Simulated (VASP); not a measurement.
# SrTe (Pm-3m) in VASP: notebook

One crystal, SrTe, is run at these levels: PBEsol; tasks: single point.

Everything below comes from runs of VASP 6.6.1. Logs are shortened: lines on timing, memory, paths and dates and some standing lists are left out, and cuts for length are marked.

## Step 1: The crystal as given

It takes space group Pm-3m (No. 221, cubic). The conventional cell has a = 4.088 Å, b = 4.088 Å, c = 4.088 Å, α = 90.00°, β = 90.00°, γ = 90.00°. Around Sr (site symmetry m-3m) lie 8 Te at 3.54 Å. Te (site symmetry m-3m) is surrounded by 8 Sr at 3.54 Å.

The cell comes from a database or a generator and needn't be the stable form of this composition.

## Step 2: Single point, PBEsol

File INCAR:

```
PREC = Accurate ; ENCUT = 520
EDIFF = 1E-7 ; ISMEAR = 0
SIGMA = 0.1 ; LREAL = F
LASPH = T ; NELM = 100
ALGO = Fast ; ISIF = 2
LWAVE = F ; LCHARG = F
GGA = PS ; NBANDS = 15
```

File KPOINTS:

```
regular mesh
0
Gamma
  4 4 4
```

File POSCAR:

```
SrTe
1.0
    4.0879160000      0.0000000000      0.0000000000
    0.0000000000      4.0879160000      0.0000000000
    0.0000000000      0.0000000000      4.0879160000
Sr Te
1 1
Direct
    0.0000000000      0.0000000000      0.0000000000
    0.5000000000      0.5000000000      0.5000000000
```

Potentials or basis: VASP PAW PBE potentials, release 64 (Sr_sv, Te).

Started as:

```sh
cat potpaw_PBE.64/Sr_sv/POTCAR potpaw_PBE.64/Te/POTCAR > POTCAR
mpirun -np 1 vasp_std > vasp.out
```

OUTCAR:

```text
PREC = Accurate
   ENCUT = 520
   EDIFF = 1E-7
   ISMEAR = 0
   LREAL = F
   LASPH = T
   NELM = 100
   ISIF = 2
   GGA = PS

 ion  position               nearest neighbor table
   1  0.000  0.000  0.000-   2 3.54   2 3.54   2 3.54   2 3.54   2 3.54   2 3.54   2 3.54   2 3.54

   2  0.500  0.500  0.500-   1 3.54   1 3.54   1 3.54   1 3.54   1 3.54   1 3.54   1 3.54   1 3.54

  LATTYP: Found a simple cubic cell.
 ALAT       =     4.0879160000

  Lattice vectors:

 A1 = (   4.0879160000,   0.0000000000,   0.0000000000)
 A2 = (   0.0000000000,   4.0879160000,   0.0000000000)
 A3 = (   0.0000000000,   0.0000000000,   4.0879160000)

Analysis of symmetry for initial positions (statically):
=====================================================================
 Subroutine PRICEL returns:
 Original cell was already a primitive cell.

 Routine SETGRP: Setting up the symmetry group for a
 simple cubic supercell.

 Subroutine GETGRP returns: Found 48 space group operations
 (whereof 48 operations were pure point group operations)
 out of a pool of 48 trial point group operations.

The static configuration has the point symmetry O_h .

Analysis of symmetry for dynamics (positions and initial velocities):
=====================================================================
 Subroutine PRICEL returns:
 Original cell was already a primitive cell.

 Routine SETGRP: Setting up the symmetry group for a
 simple cubic supercell.

 Subroutine GETGRP returns: Found 48 space group operations
 (whereof 48 operations were pure point group operations)
 out of a pool of 48 trial point group operations.

The dynamic configuration has the point symmetry O_h .

 Subroutine INISYM returns: Found 48 space group operations
 (whereof 48 operations are pure point group operations),
 and found     1 'primitive' translations

----------------------------------------------------------------------------------------

                                     Primitive cell

  volume of cell :      68.3134

  direct lattice vectors                    reciprocal lattice vectors
     4.087916000  0.000000000  0.000000000     0.244623422  0.000000000  0.000000000
     0.000000000  4.087916000  0.000000000     0.000000000  0.244623422  0.000000000
     0.000000000  0.000000000  4.087916000     0.000000000  0.000000000  0.244623422

  length of vectors
     4.087916000  4.087916000  4.087916000     0.244623422  0.244623422  0.244623422
[... 76 lines left out ...]
   PSTRESS=    0.0 pullay stress
   NELECT =      16.0000    total number of electrons
   NUPDOWN=      -1.0000    fix difference up-down
   EMIN   =  10.00;   EMAX   =-10.00  energy-range for DOS
   EFERMI =   0.00;   METHOD = LEGACY
   ISMEAR =     0;   SIGMA  =   0.10  broadening in eV -4-tet -1-fermi 0-gaus
   EFERMI_NEDOS =   21; number of points for ismear=-14 and -15
   IALGO  =     68    algorithm
   IMIX   =      4    mixing-type and parameters
     AMIX     =   0.40;   BMIX     =  1.00
     AMIX_MAG =   1.60;   BMIX_MAG =  1.00
  volume/ion in A,a.u.               =      34.16       230.50
  Fermi-wavevector in a.u.,A,eV,Ry     =   1.009128  1.906975 13.855344  1.018339
  Thomas-Fermi vector in A             =   2.142037
   LORBIT       =      0    0 simple, 1 ext, 2 COOP (PROOUT), +10 PAW based schemes
   GGA     = PS    functional components
   LHFCALC =     F    Hartree Fock is set to
   AEXX    =    0.0000 exact exchange contribution
   IVDW    =     0    specifies the selected vdW correction
   LEPSILON=     F    determine dielectric tensor
   LRPA    =     F    only Hartree local field effects (RPA)
 non-spin polarized calculation
 RMM-DIIS sequential band-by-band and
 Gauss-broadening in eV      SIGMA  =   0.10
  energy-cutoff  :      520.00
  volume of cell :       68.31
 maximum number of plane-waves:      1856
   NGX = 15   NGY = 15   NGZ = 15

 number of electron      16.0000000 magnetization

 Free energy of the ion-electron system (eV)
  ---------------------------------------------------
  ext. energy  EPLUGINS =         0.00000000
  ---------------------------------------------------
  free energy    TOTEN  =        -8.32283999 eV

  energy without entropy =       -8.32258990  energy(sigma->0) =       -8.32271495

 E-fermi :   4.6094     XC(G=0):  -9.0794

 val. band max:        4.4346897322   @ k =   0.5000   0.5000   0.0000
 cond. band min:       4.7840670752   @ k =   0.5000   0.5000   0.0000
 fundamental gap:      0.3493773429
 Fermi energy:         4.6093784044

 k-point     1 :       0.0000    0.0000    0.0000
  band No.  band energies     occupation
      1     -31.5318      2.00000
      2     -13.4749      2.00000
      3     -13.4749      2.00000
      4     -13.4749      2.00000
      5      -6.6463      2.00000
      6       3.7034      2.00000
      7       3.7034      2.00000
      8       3.7034      2.00000
      9       5.2487      0.00000
     10       5.2487      0.00000
     11       5.9738      0.00000
     12       9.0182      0.00000
     13       9.0182      0.00000
     14       9.0182      0.00000
[... 149 lines left out ...]
      2     -13.5989      2.00000
      3     -13.5989      2.00000
      4     -13.5989      2.00000
      5      -5.2851      2.00000
      6       1.1382      2.00000
      7       1.1382      2.00000
      8       1.1382      2.00000
      9       7.6666      0.00000
     10       7.6666      0.00000
     11       7.6666      0.00000
     12      10.6335      0.00000
     13      10.7368      0.00000
     14      10.8217      0.00000
     15      10.8272      0.00000

------------------------ aborting loop because EDIFF is reached ----------------------------------------

  FORCE on cell =-STRESS in cart. coord.  units (eV):
  Direction    XX          YY          ZZ          XY          YZ          ZX
  --------------------------------------------------------------------------------------
  -------------------------------------------------------------------------------------
  Total       -0.6368924     -0.6368924     -0.6368924     -0.0000000      0.0000000     -0.0000000
  in kB      -14.9372543    -14.9372543    -14.9372543     -0.0000000      0.0000000     -0.0000000
  external PRESSURE =     -14.9372543 kB  Pullay stress =       0.0000000 kB

 VOLUME and BASIS-vectors are now :
 -----------------------------------------------------------------------------
  energy-cutoff  :      520.00
  volume of cell :       68.31
      direct lattice vectors                 reciprocal lattice vectors
     4.087916000  0.000000000  0.000000000     0.244623422  0.000000000  0.000000000
     0.000000000  4.087916000  0.000000000     0.000000000  0.244623422  0.000000000
     0.000000000  0.000000000  4.087916000     0.000000000  0.000000000  0.244623422

 POSITION                                       TOTAL-FORCE (eV/Angst)
 -----------------------------------------------------------------------------------
      0.00000      0.00000      0.00000         0.000000      0.000000      0.000000
      2.04396      2.04396      2.04396         0.000000      0.000000      0.000000
 -----------------------------------------------------------------------------------
    total drift:                                0.000000     -0.000000     -0.000000

  FREE ENERGIE OF THE ION-ELECTRON SYSTEM (eV)
  ---------------------------------------------------
  free  energy   TOTEN  =        -8.3228399915 eV

  energy  without entropy=       -8.3225899008  energy(sigma->0) =       -8.32271495
```

OSZICAR:

```text
N       E                     dE             d eps       ncg     rms          rms(c)
DAV:   1     0.607671815292E+02    0.60767E+02   -0.68410E+03   300   0.928E+02
DAV:   2    -0.519366186625E+01   -0.65961E+02   -0.62303E+02   391   0.174E+02
DAV:   3    -0.835696437544E+01   -0.31633E+01   -0.31430E+01   422   0.332E+01
DAV:   4    -0.847953536213E+01   -0.12257E+00   -0.12253E+00   435   0.567E+00
DAV:   5    -0.848056975437E+01   -0.10344E-02   -0.10343E-02   386   0.546E-01    0.129E+01
RMM:   6    -0.834337275693E+01    0.13720E+00   -0.11826E-01   331   0.178E+00    0.796E+00
RMM:   7    -0.832747789437E+01    0.15895E-01   -0.16464E-01   390   0.246E+00    0.969E-01
RMM:   8    -0.832278308505E+01    0.46948E-02   -0.24410E-02   360   0.860E-01    0.269E-01
RMM:   9    -0.832264386077E+01    0.13922E-03   -0.42443E-03   395   0.275E-01    0.138E-01
RMM:  10    -0.832284154599E+01   -0.19769E-03   -0.10884E-03   418   0.127E-01    0.136E-01
RMM:  11    -0.832284021891E+01    0.13271E-05   -0.45058E-04   391   0.792E-02    0.691E-02
RMM:  12    -0.832283786829E+01    0.23506E-05   -0.10968E-04   402   0.424E-02    0.358E-02
RMM:  13    -0.832283769951E+01    0.16878E-06   -0.35635E-05   426   0.294E-02    0.749E-03
RMM:  14    -0.832283915194E+01   -0.14524E-05   -0.12823E-05   438   0.129E-02    0.383E-03
RMM:  15    -0.832283983490E+01   -0.68297E-06   -0.37157E-06   418   0.861E-03    0.630E-03
RMM:  16    -0.832283995466E+01   -0.11975E-06   -0.13618E-06   339   0.418E-03    0.113E-03
RMM:  17    -0.832283999150E+01   -0.36843E-07   -0.52827E-07   289   0.271E-03
   1 F= -.83228400E+01 E0= -.83227149E+01  d E =-.250091E-03
```

stdout:

```text
POSCAR found type information on POSCAR SrTe
 POSCAR found :  2 types and       2 ions
 scaLAPACK will be used
 -----------------------------------------------------------------------------
|                                                                             |
|                                                                             |
|     You enforced a specific xc type in the INCAR file but a different       |
|     I HOPE YOU KNOW WHAT YOU ARE DOING!                                     |
|                                                                             |
 -----------------------------------------------------------------------------

 LDA part: xc-table for (Slater+PW92), standard interpolation
 POSCAR, INCAR and KPOINTS ok, starting setup
 FFT: planning ... GRIDC
 FFT: planning ... GRID_SOFT
 FFT: planning ... GRID
 WAVECAR not read
 entering main loop
 num prob RMM:  17    -0.832283999150E+01   -0.36843E-07   -0.52827E-07   289   0.271E-03
```

Run time: 24 s. Hardware: 1 thread of Intel Xeon Platinum 8375C at 2.90GHz (Ice Lake), shared host; peak memory 0.16 GiB.

What came out:

- Free energy: -8.3228 eV
- Pressure: -1.5 GPa
- Band gap on the k mesh: 0.35 eV, direct

Levels at points of the mesh, in eV from the valence-band top:
```tsv
k point	band 4	band 5	band 6	band 7	band 8	band 9	band 10	band 11	band 12	band 13
(0.00, 0.00, 0.00)	-17.91	-11.08	-0.73	-0.73	-0.73	0.81	0.81	1.54	4.58	4.58
(0.50, 0.00, 0.00)	-17.89	-10.40	-4.33	-0.97	-0.97	1.73	4.01	4.86	4.92	5.08
(0.50, 0.50, 0.00)	-17.87	-10.21	-3.00	-3.00	0.00	0.35	2.77	3.00	3.00	6.06
(0.50, 0.50, 0.50)	-18.03	-9.72	-3.30	-3.30	-3.30	3.23	3.23	3.23	6.20	6.30
```

Caveat: the PAW data sets were made with another functional, which shifts forces and pressure a little; spin-orbit coupling is left out, which moves the levels of the heavy elements. A k mesh can miss the band edges.

## Step 3: Single point, PBEsol (all atoms moved at random, cell strained at random)

File INCAR:

```
PREC = Accurate ; ENCUT = 520
EDIFF = 1E-6 ; ISMEAR = 0
SIGMA = 0.05 ; LREAL = False
LASPH = True ; NELM = 100
ALGO = Fast ; ISIF = 2
LWAVE = False ; LCHARG = False
GGA = PS ; NBANDS = 15
```

File KPOINTS:

```
regular mesh
0
Gamma
  10 10 10
```

File POSCAR:

```
SrTe
1.0
    4.2905539961     -0.0401433351     -0.0132039687
   -0.0401433351      4.0695203780     -0.0925912974
   -0.0132039687     -0.0925912974      4.2163991999
Sr Te
1 1
Direct
    0.0321851036     -0.0157904419     -0.0078206108
    0.4678148964      0.5157904419      0.5078206108
```

Potentials or basis: VASP PAW PBE potentials, release 64 (Sr_sv, Te).

Started as:

```sh
cat potpaw_PBE.64/Sr_sv/POTCAR potpaw_PBE.64/Te/POTCAR > POTCAR
mpirun -np 1 vasp_std > vasp.out
```

Run time: 4.5 min. Hardware: 1 thread of Intel Xeon Platinum 8488C (Sapphire Rapids), shared host; peak memory 0.66 GiB.

It converged, with:

```
Free energy            : -8.2596 eV
Pressure               : -3.0 GPa
Largest force          : 0.134 eV/Å
Band gap on the k mesh : 0.32 eV, direct
```

Forces in eV/Å, atoms in the order of the input:
```
Sr  -0.091  0.076  0.063
Te   0.091 -0.076 -0.063
```

Stress tensor (GPa, compression positive):
```
-4.72 -0.47 -0.26
-0.47 -0.71  0.09
-0.26  0.09 -3.67
```

Levels at points of the mesh, in eV from the valence-band top:
| k point | band 5 | band 6 | band 7 | band 8 | band 9 | band 10 | band 11 | band 12 |
| --- | --- | --- | --- | --- | --- | --- | --- | --- |
| (0.00, 0.00, 0.00) | -10.87 | -1.15 | -0.87 | -0.52 | 0.89 | 1.10 | 1.42 | 4.30 |
| (0.50, 0.00, 0.00) | -10.38 | -4.06 | -1.11 | -0.59 | 1.67 | 3.69 | 4.45 | 4.63 |
| (0.00, 0.50, 0.00) | -10.25 | -4.01 | -1.05 | -1.00 | 1.87 | 3.35 | 4.26 | 4.63 |
| (0.50, 0.50, 0.00) | -10.11 | -2.95 | -2.74 | -0.29 | 0.50 | 2.55 | 3.00 | 3.18 |
| (0.00, 0.00, 0.50) | -10.33 | -4.06 | -1.14 | -0.67 | 1.75 | 3.34 | 4.38 | 4.62 |
| (0.50, 0.00, 0.50) | -10.20 | -2.94 | -2.84 | 0.00 | 0.32 | 2.91 | 3.35 | 3.39 |
| (0.00, 0.50, 0.50) | -10.09 | -2.93 | -2.74 | -0.37 | 0.58 | 2.63 | 2.80 | 2.99 |
| (0.50, 0.50, 0.50) | -9.75 | -3.09 | -3.01 | -2.97 | 2.83 | 3.04 | 3.29 | 5.68 |

Caveat: the PAW data sets were made with another functional, which shifts forces and pressure a little; spin-orbit coupling is left out, which moves the levels of the heavy elements.

(Part 1 of 2 ends here.)
